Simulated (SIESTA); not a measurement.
The system is NbRh.

```
Rh Nb
1.0
     2.84200    0.00000    0.00000
     0.00000    2.84200    0.00000
     0.00000    0.00000    3.80900
Rh Nb
1 1
Direct
  0.50000 0.50000 0.50000
  0.00000 0.00000 0.00000
```

* Program: SIESTA 5.4.2
* Task: single point
* Functional: PBE
* Potentials or basis: PseudoDojo 0.4 standard (PBE files)
* Basis: DZP (energy shift 0.003 Ry; two zetas on semicore shells)
* Grid cutoff: 800 Ry
* Energy shift: 0.003 Ry
* k mesh: 9 × 9 × 7
* Occupations: fermi-dirac, width 0.05 eV
* Spin: no spin polarisation

On this cell: pressure 10.3 GPa; largest force under 0.003 eV/Å; band gap on the k mesh none (metal or under the smearing width).

The same run follows on a disturbed copy (atoms moved at random, drawn with an rms of 0.05 Å):

```
CELL_PARAMETERS angstrom
2.84200 0.00000 0.00000
0.00000 2.84200 0.00000
0.00000 0.00000 3.80900
ATOMIC_POSITIONS crystal
Rh 0.49796 0.49400 0.50008
Nb 0.99886 0.01433 0.98273
```

Problem. What does the disturbed cell give?

Solution. The energy (extrapolated to zero smearing) moves by +16.9 meV/atom; pressure 11.0 GPa; largest force 0.824 eV/Å; band gap on the k mesh none (metal or under the smearing width).

Forces on the atoms (eV/Å):
```
Rh   0.016  0.330 -0.754
Nb  -0.015 -0.331  0.755
```

Stress tensor (GPa, compression positive):
```
 9.97  0.00 -0.02
 0.00  9.80 -0.68
-0.02 -0.68 13.14
```

Caveats: the basis of atomic orbitals isn't converged, which shifts pressures, moduli and gaps.

Time and hardware: of two timed runs behind this (PBE single point; inputs of 2 atoms), the shorter needed 3.5 min of wall time and the longer 3.8 min, on one thread of Arm Neoverse N1. Launch command of the longer: `siesta NbRh.fdf > NbRh.out 2>&1`. The hosts were shared with other jobs, which can slow a run.
